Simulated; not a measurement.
# Computed properties of PbTe (rocksalt)

What experiment reports for this phase, and the runs try to reproduce:
- lattice constant a: 6.4546 ± 0.0001 Å (cubic lattice constant a at 250 K; 250 K; single-crystal x-ray diffraction; “Correlated local dipoles in PbTe”, 2017, arxiv:1709.02863)
- band gap: 0.19 eV (electronic band gap at 4 K; 4 K; literature value quoted in passing in the discussion of the calculated dispersion; quoted in “Lattice Properties of PbX (X = S, Se, Te): Experimental Studies and ab initio Calculations Including Spin-Orbit Effects”, 2008, arxiv:0808.3152)

The calculated numbers come from a plane-wave code. No magnetic order and no zero-point or thermal motion.

PbTe (rocksalt), relaxed with r2SCAN. Space group Fm-3m (No. 225), cubic; conventional cell a = 6.536 Å, 34.90 Å³ an atom. Pb has 6 Te at 3.27 Å; Te has 6 Pb at 3.27 Å.

```
Pb Te
1.0
     0.00000    3.26784    3.26784
     3.26784    0.00000    3.26784
     3.26784    3.26784    0.00000
Pb Te
1 1
Direct
  0.00000 0.00000 0.00000
  0.50000 0.50000 0.50000
```

Gaps on the r2SCAN cell, each the least over its mesh and the special points:

| level | k mesh | gap (eV) | kind | edges | least direct gap (eV) | rough cost |
| --- | --- | --- | --- | --- | --- | --- |
| PBE | 8×8×8 | 0.80 | direct | L | 0.80 | 4 core-seconds |
| PBE+SOC | 8×8×8 | 0.02 | direct | L | 0.02 | 20 core-seconds |
| r2SCAN | 8×8×8 | 1.09 | direct | L | 1.09 | 8 core-seconds |
| HSE06 | 6×6×6 | 1.20 | direct | L | 1.20 | 2.7 core-minutes |
| PBE0 | 6×6×6 | 1.74 | direct | L | 1.74 | 2.6 core-minutes |

PBE, PBE+SOC: smearing of 0.02 eV; the others have fixed occupations.
Wave cutoffs: 420 eV, 500 eV (r2SCAN). Gaps under 0.1 eV (PBE+SOC) can't be told from a closed one: the bands may be in normal order or already inverted, which a gap's size doesn't show.
Costs come from shared machines and give only the order; PBE's includes the band path. The runs had 2 threads of Arm Neoverse V2, on a shared host.

HSE06 gives a direct gap of 1.20 eV at L. Spin-orbit coupling changes the PBE gap by -0.78 eV, to 0.02 eV.

r2SCAN covers 73 % of the step from PBE to HSE06. For gaps to 0.1 eV, spin-orbit coupling (up to 0.78 eV here) has to be included. All these functionals give a gap of the same kind, direct.

r2SCAN (ground state on 6×6×6): The clamped-ion dielectric constant comes out as 22.73 in all directions. Born charges, averaged over directions: Pb +5.73, Te -5.73 e.

Calculation and measurement side by side:
- Lattice constant a, measured 6.4546 Å: PBE 6.569 (+1.8 %), r2SCAN 6.536 (+1.3 %).
- Gap, measured 0.19 eV: PBE 0.80 (+0.61), PBE+SOC 0.02 (-0.17, or more if the bands are inverted), r2SCAN 1.09 (+0.90), HSE06 1.20 (+1.01), PBE0 1.74 (+1.55) eV.
The calculated lattice is static; the measured one holds thermal expansion and zero-point motion. Measured gaps include zero-point and thermal shifts, optical ones also the exciton binding, and spin-orbit coupling, which only the levels marked +SOC hold. In such narrow-gap compounds of heavy elements the bands can be inverted, in the sample or in a calculation; the differences are of unsigned gaps, so agreement can be luck. Reports marked as nanostructured, strained, doped, implanted or mixed samples, and transport gaps, were set aside.
